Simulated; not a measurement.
# Property card for VRu

The calculation used an electronic-structure code, DFT r2SCAN, scalar-relativistic, plane waves, PAW.

Cutoff 500 eV; k points 14×14×14 on the computed 2-atom cell (Γ-centred); Gaussian smearing, width 0.10 eV; collinear spin from starting moments 1.02 -0.23 μB.

The structure is relaxed at this level of theory with its symmetry kept. Whether it is the stable form of this composition wasn't checked.

```xyz
2
Lattice="2.9964 0.0000 0.0000 0.0000 2.9964 0.0000 0.0000 0.0000 2.9964" Properties=species:S:1:pos:R:3 pbc="T T T"
V     1.4982    1.4982    1.4982
Ru    0.0000    0.0000    0.0000
```

```
Space group                                                       : Pm-3m (No. 221)
Volume per atom                                                   : 13.45 Å³
Formation energy from the elements' standard states (uncorrected) : -0.311 eV/atom
Generalised Kohn–Sham band gap                                    : none (metal)
Density of states at the Fermi level                              : 1.97 states/eV per cell
Löwdin character within 0.5 eV of the Fermi level                 : V 3d 64 %, Ru 4d 32 %
Bader charges (e)                                                 : V (1 in the cell) 1.12, Ru (1 in the cell) -1.12
Total moment                                                      : 0.81 μB per cell
Site moments (μB; atoms counted from 1 over the whole cell)       : V (atom 1) 0.93, Ru (atom 2) -0.21
```

The state reached may not be the lowest one.

Only this magnetic start was tried.

Cost: 1 run of about 0.86 core-minutes, on Arm Neoverse V1 (shared hosts).